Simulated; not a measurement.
# MnAu (Pm-3m): notebook

One crystal, MnAu, is run at these levels: r2SCAN, PBE; tasks: band structure.

Program: an electronic-structure code. These are calculated values, not measurements. Logs are shortened: lines on timing, memory, paths and dates and some standing lists are left out, and cuts for length are marked.

### 1 The crystal as given

Symmetry: Pm-3m, No. 221, cubic system. Conventional cell: a = 3.208 Å, b = 3.208 Å, c = 3.208 Å, α = 90.00°, β = 90.00°, γ = 90.00°. Around Au (site symmetry m-3m) lie 8 Mn at 2.78 Å. Around Mn (site symmetry m-3m) lie 8 Au at 2.78 Å.

The cell comes from a database or a generator and needn't be the stable form of this composition.

### 2 Band structure, r2SCAN, collinear spin, ferromagnetic start

Input file input.yaml:

```yaml
crystal:
  lattice:
    - [3.20775807, 0.0, 0.0]
    - [0.0, 3.20775807, 0.0]
    - [0.0, 0.0, 3.20775807]
  atoms:
    - { symbol: Au, position: [0.0, 0.0, 0.0] }
    - { symbol: Mn, position: [0.5, 0.5, 0.5], spin: 4.0 }
hamiltonian:
  xc: r2scan
  pseudopotentials: { kind: paw }
magnetization:
  spin_polarized: true
kpoints:
  mp_grid: { grid: [8, 8, 8] }
  band_path:
    path:
      - [[0.0, 0.0, 0.0], [0.0, 0.5, 0.0], [0.5, 0.5, 0.0], [0.0, 0.0, 0.0], [0.5, 0.5, 0.5], [0.0, 0.5, 0.0]]
      - [[0.5, 0.5, 0.0], [0.5, 0.5, 0.5]]
    npoints: 14
scf:
  occupations: { method: fermi_dirac, width: 0.05 }
  n_extra_bands: 6
output:
  forces: true
  stress: true
  eigenvalues: true
  fatbands: false
```

Potentials or basis: built-in PAW.

Run with:

```sh
$ dft run input.yaml --threads 2 --pin off --max-ram 5632MiB --backend cpu --events-out ev --progress --plain --runs-dir out
```

The log of the run:

```text
Warning: RAYON_NUM_THREADS=2 ignored (pool sized by the plan → 2); use --threads N
scf.n_extra_bands = 6 over 17 filled bands (N_el = 34.0): the run solves 23 bands
Engine: dft, x86_64-unknown-linux-gnu
Pseudopotentials: kind: paw
Pseudopotential: Au, paw, valence charge 19, recommended cutoff 500 eV (meta_gga), Au.paw
Pseudopotential: Mn, paw, valence charge 15, recommended cutoff 500 eV (meta_gga), Mn.paw
Functional definition: r2SCAN
  parameter k0 = 0.174
  parameter k1 = 0.065
  parameter a1 = 4.9479
  exchange = r2scan_x(k0 = k0, k1 = k1, a1 = a1)
  correlation = r2scan_c
Crystal: 2 atoms, lattice volume = 33.007 Å³
Basis set: ecut = 500 eV, 847 PW (Γ), exchange–correlation on 96×96×96 points (64 copies of the dense FFT grid, shifted against one another)
Bands: 23, of which v1, the nominal top of the filled ones, is band 17 counted from 1 (16 counted from 0)
Symmetry: 48 space group operations
Space group: Pm-3m (ITA 221), of the structure as read, at distance tolerance 3.2e-5 Å
Magnetic group: BNS 221.92 (UNI 1594), of the structure as read, at distance tolerance 3.2e-5 Å
k-points: 35 of 512
Non-local potential: Au, projectors of the file, l = 0: 3, l = 1: 2, l = 2: 2, l = 3: 1
Non-local potential: Mn, projectors of the file, l = 0: 3, l = 1: 2, l = 2: 3, l = 3: 1
PAW form: soft (Blöchl's): semilocal exchange-correlation on the pseudo side does not see the compensation charge
PAW frozen core: Au, regenerated for the run's functional (the file was generated under x = pbe(κ = 0.804, μ = 0.2195149727645171), c = pbe(β = 0.06672455060314922))
PAW frozen core: Mn, regenerated for the run's functional (the file was generated under x = pbe(κ = 0.804, μ = 0.2195149727645171), c = pbe(β = 0.06672455060314922))
PAW one-centre angular grid: Au, 590 points (default); XC on 160 Gauss nodes
PAW one-centre angular grid: Mn, 590 points (default); XC on 160 Gauss nodes
Initial density: superposition of atomic densities (chi_scale 0.1, normalization cell, long waves kept (reshape's long-wave potential 0.00 eV rms))
Starting moments: Σ|m| = 4 μB on 1 of 2 sites
Initial wavefunctions: pseudopotential atomic-orbital guess
Functional: x = r2scan, c = r2scan; τ floored in thin density (d = 2e-4 eV/Å³)
SCF iter   1: F=—  HF=-17071.936605 eV  |F-HF|=—  |Δ(HF+E_count)|=         —  Δρ=1.50e-1 (↑1.50e-1 ↓1.44e-1)  dr2=3.95e1  dr2_τ=2.86e-1  dr2_m=1.61e-1  M=3.984 μB ∫|m|=4.030 μB  β_m=1.00  ethr=3.10e-3  ⟨swp⟩=4.7  Hψ=5996  notcnv=0
Mixer restart at iter 1: flushing history
[... 12 lines left out ...]
SCF iter  12: F=—  HF=-17068.071248 eV  |F-HF|=—  |Δ(HF+E_count)|=   5.12e-6  Δρ=4.83e-5 (↑4.83e-5 ↓3.59e-5)  dr2=2.06e-6  dr2_τ=1.22e-8  dr2_m=2.18e-8  M=4.298 μB ∫|m|=4.540 μB  β_m=1.00  ethr=4.93e-9  ⟨swp⟩=2.0  Hψ=2743  notcnv=0  defer=48  κ⁻¹=7.3e-6(r=7)
SCF iter  13: F=—  HF=-17068.071258 eV  |F-HF|=—  |Δ(HF+E_count)|=   1.01e-5  Δρ=1.30e-5 (↑1.30e-5 ↓1.01e-5)  dr2=1.53e-7  dr2_τ=1.54e-9  dr2_m=1.92e-9  M=4.298 μB ∫|m|=4.540 μB  β_m=1.00  ethr=4.93e-9  ⟨swp⟩=2.0  Hψ=2804  notcnv=0  defer=48  κ⁻¹=1.9e-6(r=8)
SCF iter  14: F=—  HF=-17068.071258 eV  |F-HF|=—  |Δ(HF+E_count)|=   2.34e-7  Δρ=4.83e-6 (↑4.53e-6 ↓4.83e-6)  dr2=8.12e-9  dr2_τ=4.22e-10  dr2_m=1.66e-9  M=4.298 μB ∫|m|=4.540 μB  β_m=1.00  ethr=4.51e-10  ⟨swp⟩=2.0  Hψ=2780  notcnv=0  defer=48  κ⁻¹=3.0e-6(r=8)
SCF iter  15: F=—  HF=-17068.071258 eV  |F-HF|=—  |Δ(HF+E_count)|=   3.39e-8  Δρ=3.71e-6 (↑2.65e-6 ↓3.71e-6)  dr2=8.74e-9  dr2_τ=1.50e-10  dr2_m=4.16e-10  M=4.298 μB ∫|m|=4.540 μB  β_m=1.00  ethr=2.39e-11  ⟨swp⟩=2.0  Hψ=2804  notcnv=0  defer=48  κ⁻¹=1.4e-6(r=8)
SCF iter  16: F=-17068.071258 eV  HF=-17068.071258 eV  |F-HF|=1.68e-9  |Δ(HF+E_count)|=   1.28e-7  Δρ=1.55e-6 (↑1.55e-6 ↓1.27e-6)  dr2=2.50e-9  dr2_τ=1.27e-11  dr2_m=2.85e-11  M=4.298 μB ∫|m|=4.540 μB  ethr=2.39e-11  ⟨swp⟩=5.0  Hψ=6471  notcnv=0
SCF 1 converged in 16 iterations: F = -17068.071258 eV  dr2 = 2.50e-9
this state was not tested for a lower state beside it, because the mixer in use, unlike msr1, does not test its closes by its own steps (another_mixer; see scf.mixing.algorithm and scf.lower_state_search)
NSCF: frozen V_eff on 86 k-points
SCF converged after 16 iterations
Magnetization: 4.2976 μB (19.1488 up, 14.8512 down)
Absolute magnetization: 4.5416 μB (∫|ρ↑−ρ↓|, with the PAW one-centre terms)
Spin contamination: 0.1842 ħ² per cell (⟨S²⟩ above its minimum at these occupations)
Per-site moments (μB) at R_I (Å): [(0.06897856378928445, 1.1459249908484985), (4.184892881838652, 1.1459249908484985)]
Free energy (F): -17068.071258 eV
Harris-Foulkes:  -17068.071258 eV  (|F-HF|=1.68e-9)
Internal energy: -17068.061258 eV  (E = F + TS)
E sigma→0 (E₀):  -17068.066258 eV
Entropy (-TS):   -0.010001 eV (-5.000 meV/atom)
Fermi energy:    17.548812 eV
--- Per-component energies (eV) ---
  E_band       = -520.704767
  E_kinetic    = 904.138657
  E_local      = -3715.293931  (includes V_loc(G=0)·N_el)
  E_nonlocal   = 325.660173
  E_hartree    = 1548.366224
  E_xc         = -326.399709
  E_vxc        = -466.959013  (∫ρ·V_xc dr)
  E_paw        = -11046.266660  (= ΣΔE_a)
  E_vpaw       = -697.459177  (= ΣTr[D̂ρ^β])
  E_aug_tail   = 0.000729  (compensation charges beyond the density's cutoff)
  E_vtau       = 32.473685  (kinetic-family band-sum trace: ∫τ·v_τ [+ j·A + Jᵃ·Aᵃ] dr)
  E_ewald      = -4757.807373
  E_core_change = -0.459367  (= ΣΔE_core)
  E_smearing   = -0.010001  (= −TS)
  E_closure    = -0.000000  (closes the sum)
  Σ components = -17068.071258   (vs F -17068.071258, Δ=0.00e0)
--- Forces (eV/Å), atoms counted from 1 ---
  atom   1  Au    -0.00000000     0.00000000    -0.00000000
  atom   2  Mn     0.00000000    -0.00000000     0.00000000
  max |Σ_I F_I| component: 2.76e-29 eV/Å
--- Stress (GPa, compression-positive) ---
        0.534420      -0.000000       0.000000
       -0.000000       0.534420       0.000000
        0.000000       0.000000       0.534420
  P = ⅓ Tr σ = 0.5344 GPa (5.344 kbar)
--- Band table (eV; the first three rows and the last of 70) ---
  k-point 0 ↑: bands = ["-90.8221", "-67.8940", "-41.6526", "-41.6526", "-41.6526", "-35.3601", "-35.3601", "-35.3601", "7.7578", "10.7037", "10.7037", "12.6738", "12.6738", "12.6738", "14.3711", "14.3711", "15.2643", "15.2643", "15.2643", "23.8170", "23.8170", "23.8170", "29.3624"]
  k-point 1 ↑: bands = ["-90.8220", "-67.8938", "-41.6575", "-41.6521", "-41.6521", "-35.3638", "-35.3600", "-35.3600", "8.0388", "10.8055", "10.8556", "12.6498", "12.6498", "12.7484", "14.2523", "14.4166", "15.0409", "15.0409", "15.1755", "22.1510", "24.3877", "24.3877", "29.9212"]
  k-point 2 ↑: bands = ["-90.8217", "-67.8933", "-41.6693", "-41.6509", "-41.6509", "-35.3728", "-35.3599", "-35.3599", "8.8209", "11.0871", "11.2568", "12.5959", "12.5959", "12.9555", "13.9281", "14.5344", "14.5624", "14.5624", "14.9342", "19.3936", "25.8936", "25.8936", "30.0139"]
  k-point 34 ↓: bands = ["-90.7167", "-62.0565", "-41.5472", "-41.5472", "-41.5472", "-29.5735", "-29.5735", "-29.5735", "11.3654", "11.3654", "11.3654", "14.2809", "14.2809", "16.4095", "16.4095", "16.4095", "20.5426", "20.5426", "20.6069", "24.7922", "24.7922", "24.7922", "25.5488"]
```

bands.tsv:

```text
[... 103 lines left out ...]
```

Wall time 15 s (2 threads of Intel Xeon at 2.50GHz (Skylake/Cascade Lake), shared host); peak memory 0.44 GiB.

Results:

```
Free energy            : -17068.0713 eV
Pressure               : 0.5 GPa
Band gap on the k mesh : none (metal or under the smearing width)
Net moment             : 4.30 μB per cell
Absolute moment        : 4.54 μB per cell
Site moments           : Au +0.07; Mn +4.18 μB
```

Levels at the corners of the path, in eV from the Fermi level:
Spin up:
| point | band 17 | band 18 | band 19 | band 20 | band 21 | band 22 |
| --- | --- | --- | --- | --- | --- | --- |
| Γ | -2.28 | -2.28 | -2.28 | 6.27 | 6.27 | 6.27 |
| X | -3.57 | -3.10 | -2.50 | -2.04 | 12.26 | 12.29 |
| M | -2.03 | -2.03 | -1.12 | -1.12 | 2.13 | 4.99 |
| Γ | -2.28 | -2.28 | -2.28 | 6.27 | 6.27 | 6.27 |
| R | -2.85 | -2.85 | 3.25 | 5.34 | 5.34 | 5.34 |
| X | -3.57 | -3.10 | -2.50 | -2.04 | 12.26 | 12.29 |
| M | -2.03 | -2.03 | -1.12 | -1.12 | 2.13 | 4.99 |
| R | -2.85 | -2.85 | 3.25 | 5.34 | 5.34 | 5.34 |
Spin down:
```csv
point,band 13,band 14,band 15,band 16,band 17,band 18
Γ,-4.32,-4.32,1.46,1.46,2.54,2.54
X,-4.26,-4.07,-2.42,0.57,1.11,1.11
M,-3.32,-1.59,-0.89,-0.89,1.80,2.53
Γ,-4.32,-4.32,1.46,1.46,2.54,2.54
R,-3.27,-1.14,-1.14,-1.14,2.99,2.99
X,-4.26,-4.07,-2.42,0.57,1.11,1.11
M,-3.32,-1.59,-0.89,-0.89,1.80,2.53
R,-3.27,-1.14,-1.14,-1.14,2.99,2.99
```

Caveat: the magnetic or orbital state may not be the lowest; spin-orbit coupling is left out, which moves the levels of the heavy elements; the PAW data sets come from PBE, with cores solved anew for the run's functional, which leaves a small shift of forces and pressure.

### 3 Band structure, PBE, collinear spin, ferromagnetic start

Changes to input.yaml since step 2:

```diff
@@ -9,3 +9,3 @@
 hamiltonian:
-  xc: r2scan
+  xc: pbe
   pseudopotentials: { kind: paw }
```

Potentials or basis: built-in PAW.

Run with:

```sh
$ dft run input.yaml --threads 2 --pin off --max-ram 5632MiB --backend cpu --events-out ev --progress --plain --runs-dir out
```

The log of the run:

```text
Warning: RAYON_NUM_THREADS=2 ignored (pool sized by the plan → 2); use --threads N
scf.n_extra_bands = 6 over 17 filled bands (N_el = 34.0): the run solves 23 bands
Engine: dft, x86_64-unknown-linux-gnu
Pseudopotentials: kind: paw
Pseudopotential: Au, paw, valence charge 19, recommended cutoff 420 eV (normal), Au.paw
Pseudopotential: Mn, paw, valence charge 15, recommended cutoff 420 eV (normal), Mn.paw
Functional definition: PBE
  parameter kappa = 0.804
  parameter beta = 0.06672455060314922
  exchange = pbe_x(kappa = kappa, mu = beta*pi^2/3)
  correlation = pbe_c(beta = beta)
Crystal: 2 atoms, lattice volume = 33.007 Å³
Basis set: ecut = 420 eV, 619 PW (Γ), exchange–correlation on 48×48×48 points (8 copies of the dense FFT grid, shifted against one another)
Bands: 23, of which v1, the nominal top of the filled ones, is band 17 counted from 1 (16 counted from 0)
Symmetry: 48 space group operations
Space group: Pm-3m (ITA 221), of the structure as read, at distance tolerance 3.2e-5 Å
Magnetic group: BNS 221.92 (UNI 1594), of the structure as read, at distance tolerance 3.2e-5 Å
k-points: 35 of 512
Non-local potential: Au, projectors of the file, l = 0: 3, l = 1: 2, l = 2: 2, l = 3: 1
Non-local potential: Mn, projectors of the file, l = 0: 3, l = 1: 2, l = 2: 3, l = 3: 1
PAW form: soft (Blöchl's): semilocal exchange-correlation on the pseudo side does not see the compensation charge
PAW one-centre angular grid: Au, 590 points (default); XC on 64 Gauss nodes
PAW one-centre angular grid: Mn, 590 points (default); XC on 64 Gauss nodes
Initial density: superposition of atomic densities (chi_scale 0.1, normalization cell, long waves kept (reshape's long-wave potential 0.00 eV rms))
Starting moments: Σ|m| = 4 μB on 1 of 2 sites
Initial wavefunctions: pseudopotential atomic-orbital guess
Functional: x = pbe(κ = 0.804, μ = 0.2195149727645171), c = pbe(β = 0.06672455060314922)
SCF iter   1: F=—  HF=-17052.396809 eV  |F-HF|=—  |Δ(HF+E_count)|=         —  Δρ=2.07e-1 (↑1.47e-1 ↓2.07e-1)  dr2=6.03e1  dr2_m=3.28e-1  M=3.523 μB ∫|m|=3.548 μB  β_m=0.30  ethr=3.10e-3  ⟨swp⟩=4.6  Hψ=5969  notcnv=0
Mixer restart at iter 1: flushing history
preconditioner: auto → none  [metal: Δε(μ)=0.010 eV  Ē_g=7.625 eV  σ=0.050 eV  W_gap=0.05  n_scr=6 (ndim 8)  ℏωp=27.4 eV  f_vac=0.000  D(μ)=4.68/eV (n_scr^D=80)  sad-step TF]
SCF iter   2: F=—  HF=-17049.270138 eV  |F-HF|=—  |Δ(HF+E_count)|=    3.13e0  Δρ=5.12e-2 (↑5.01e-2 ↓5.12e-2)  dr2=6.19e0  dr2_m=2.52e-2  M=3.841 μB ∫|m|=3.926 μB  β_m=0.35  ethr=3.10e-3  ⟨swp⟩=3.2  Hψ=4099  notcnv=0  defer=16
[... 7 lines left out ...]
SCF iter  10: F=—  HF=-17048.161550 eV  |F-HF|=—  |Δ(HF+E_count)|=   8.38e-6  Δρ=7.91e-6 (↑5.33e-6 ↓7.91e-6)  dr2=3.57e-8  dr2_m=4.32e-9  M=4.058 μB ∫|m|=4.225 μB  β_m=0.99  ethr=1.30e-7  ⟨swp⟩=2.1  Hψ=2112  notcnv=0  defer=41
SCF iter  11: F=-17048.161550 eV  HF=-17048.161550 eV  |F-HF|=2.22e-9  |Δ(HF+E_count)|=   2.27e-8  Δρ=1.85e-6 (↑1.62e-6 ↓1.85e-6)  dr2=3.15e-9  dr2_m=1.44e-10  M=4.058 μB ∫|m|=4.225 μB  ethr=1.05e-10  ⟨swp⟩=5.1  Hψ=6293  notcnv=0
SCF 1 converged in 11 iterations: F = -17048.161550 eV  dr2 = 3.15e-9
NSCF: frozen V_eff on 86 k-points
SCF converged after 11 iterations
Magnetization: 4.0580 μB (19.0290 up, 14.9710 down)
Absolute magnetization: 4.2266 μB (∫|ρ↑−ρ↓|, with the PAW one-centre terms)
Spin contamination: 0.1336 ħ² per cell (⟨S²⟩ above its minimum at these occupations)
Per-site moments (μB) at R_I (Å): [(0.0822785975745559, 1.1459249908484985), (3.8960055949867343, 1.1459249908484985)]
Free energy (F): -17048.161550 eV
Harris-Foulkes:  -17048.161550 eV  (|F-HF|=2.22e-9)
Internal energy: -17048.151024 eV  (E = F + TS)
E sigma→0 (E₀):  -17048.156287 eV
Entropy (-TS):   -0.010525 eV (-5.263 meV/atom)
Fermi energy:    17.461992 eV
--- Per-component energies (eV) ---
  E_band       = -481.063796
  E_kinetic    = 904.380596
  E_local      = -3708.828748  (includes V_loc(G=0)·N_el)
  E_nonlocal   = 321.452346
  E_hartree    = 1543.494414
  E_xc         = -340.234896
  E_vxc        = -418.752694  (∫ρ·V_xc dr)
  E_paw        = -11010.608827  (= ΣΔE_a)
  E_vpaw       = -666.301830  (= ΣTr[D̂ρ^β])
  E_aug_tail   = 0.001463  (compensation charges beyond the density's cutoff)
  E_ewald      = -4757.807373
  E_smearing   = -0.010525  (= −TS)
  E_closure    = 0.000000  (closes the sum)
  Σ components = -17048.161550   (vs F -17048.161550, Δ=0.00e0)
--- Forces (eV/Å), atoms counted from 1 ---
  atom   1  Au    -0.00000000     0.00000000     0.00000000
  atom   2  Mn     0.00000000    -0.00000000    -0.00000000
  max |Σ_I F_I| component: 7.56e-29 eV/Å
--- Stress (GPa, compression-positive) ---
        0.581247      -0.000000       0.000000
       -0.000000       0.581247       0.000000
        0.000000       0.000000       0.581247
  P = ⅓ Tr σ = 0.5812 GPa (5.812 kbar)
--- Band table (eV; the first three rows and the last of 70) ---
  k-point 0 ↑: bands = ["-88.5502", "-63.9488", "-39.9654", "-39.9654", "-39.9654", "-32.6821", "-32.6821", "-32.6821", "8.1978", "11.1734", "11.1734", "13.1112", "13.1112", "13.1112", "15.0597", "15.0597", "15.9604", "15.9604", "15.9604", "23.6305", "23.6305", "23.6305", "28.9285"]
  k-point 1 ↑: bands = ["-88.5501", "-63.9486", "-39.9699", "-39.9650", "-39.9650", "-32.6859", "-32.6820", "-32.6820", "8.4678", "11.2682", "11.3191", "13.0741", "13.0741", "13.1773", "14.9439", "15.1045", "15.7446", "15.7446", "15.8790", "22.0487", "24.1942", "24.1942", "29.5127"]
  k-point 2 ↑: bands = ["-88.5498", "-63.9480", "-39.9806", "-39.9640", "-39.9640", "-32.6950", "-32.6818", "-32.6818", "9.2209", "11.5268", "11.7027", "12.9848", "12.9848", "13.3558", "14.6335", "15.2096", "15.2955", "15.2955", "15.6639", "19.4386", "25.6707", "25.6707", "29.6147"]
  k-point 34 ↓: bands = ["-88.4656", "-59.7310", "-39.8930", "-39.8930", "-39.8930", "-28.5719", "-28.5719", "-28.5719", "11.7753", "11.7753", "11.7753", "14.5024", "14.5024", "16.2032", "16.2032", "16.2032", "19.6782", "19.6782", "20.5884", "24.2928", "24.2928", "24.2928", "24.5802"]
```

Run time: 7.9 s. Hardware: 2 threads of Intel Xeon at 2.50GHz (Skylake/Cascade Lake), shared host; peak memory 0.36 GiB.

What came out:

* Free energy: -17048.1615 eV
* Pressure: 0.6 GPa
* Band gap on the k mesh: none (metal or under the smearing width)
* Net moment: 4.06 μB per cell
* Absolute moment: 4.23 μB per cell
* Site moments: Au +0.08; Mn +3.90 μB

Levels at the corners of the path, in eV from the Fermi level:
Spin up:
```
point  band 16  band 17  band 18  band 19  band 20  band 21  band 22  band 23
    Γ    -2.40    -1.50    -1.50    -1.50     6.17     6.17     6.17    11.47
    X    -2.69    -2.69    -2.20    -2.18    -1.30    12.07    12.07    12.12
    M    -1.94    -1.27    -1.27    -0.92    -0.92     2.46     5.01    12.77
    Γ    -2.40    -1.50    -1.50    -1.50     6.17     6.17     6.17    11.47
    R    -3.01    -1.92    -1.92     3.20     5.44     5.50     5.50     5.50
    X    -2.69    -2.69    -2.20    -2.18    -1.30    12.07    12.07    12.12
    M    -1.94    -1.27    -1.27    -0.92    -0.92     2.46     5.01    12.77
    R    -3.01    -1.92    -1.92     3.20     5.44     5.50     5.50     5.50
```
Spin down:
| point | band 13 | band 14 | band 15 | band 16 | band 17 | band 18 |
| --- | --- | --- | --- | --- | --- | --- |
| Γ | -3.98 | -3.98 | 0.87 | 0.87 | 1.83 | 1.83 |
| X | -3.99 | -3.72 | -2.12 | 0.02 | 0.56 | 0.56 |
| M | -3.01 | -1.50 | -0.58 | -0.58 | 1.19 | 1.87 |
| Γ | -3.98 | -3.98 | 0.87 | 0.87 | 1.83 | 1.83 |
| R | -2.96 | -1.26 | -1.26 | -1.26 | 2.22 | 2.22 |
| X | -3.99 | -3.72 | -2.12 | 0.02 | 0.56 | 0.56 |
| M | -3.01 | -1.50 | -0.58 | -0.58 | 1.19 | 1.87 |
| R | -2.96 | -1.26 | -1.26 | -1.26 | 2.22 | 2.22 |

Caveat: spin-orbit coupling is left out, which moves the levels of the heavy elements.
